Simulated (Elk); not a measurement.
# Mg: a single-point run

Aim: a sound single-point run of Mg.

This is Mg in the fcc structure; at room conditions it is hcp.

Method: DFT, PBEsol, all-electron APW+lo, Dirac cores, scalar-relativistic bands; ground state, in Elk 11.2.3 (patched build).

**1. The system as given**

It takes space group Fm-3m (No. 225, cubic). The conventional cell has a = 4.489 Å, b = 4.489 Å, c = 4.489 Å, α = 90.00°, β = 90.00°, γ = 90.00°. Mg (site symmetry m-3m) has 12 Mg at 3.17 Å as nearest neighbours.

Structure file:

```cif
data_structure
_symmetry_space_group_name_H-M 'P 1'
_symmetry_Int_Tables_number 1
_cell_length_a 3.1739
_cell_length_b 3.1739
_cell_length_c 3.1739
_cell_angle_alpha 60.000
_cell_angle_beta 60.000
_cell_angle_gamma 60.000
_cell_volume 22.61
loop_
_atom_site_label
_atom_site_type_symbol
_atom_site_fract_x
_atom_site_fract_y
_atom_site_fract_z
_atom_site_occupancy
Mg1 Mg 0.00000 0.00000 0.00000 1
```

**2. The calculation**

The input, elk.in:

```
tasks
  0
xctype
  22

rgkmax
  7.5

gmaxvr
  14.0

lmaxapw
  9

lmaxo
  7

lmaxi
  2

nrmtscf
  1.5

lradstp
  4

nempty
  5

epspot
  1e-06

epsengy
  0.0001

maxscl
  80

swidth
  0.002

sppath
  './'

avec
  0.00000000000 4.24102919355 4.24102919355
  4.24102919355 0.00000000000 4.24102919355
  4.24102919355 4.24102919355 0.00000000000

atoms
  1
  'Mg.in'
  1
  0.000000000000 0.000000000000 0.000000000000   0.000 0.000 0.000

ngridk
  10 10 10
```

The run is started by

```
$ OMP_NUM_THREADS=1 elk
```

Q: Will this input give a usable result? If not, why, and what should change?

The run ended at the input check. The line that matters: «Error(readinput): error reading tasks (blank line required after tasks block) »

A count, blank line or separator is wrong, and the parser loses its place.

As a rule, restore the format.
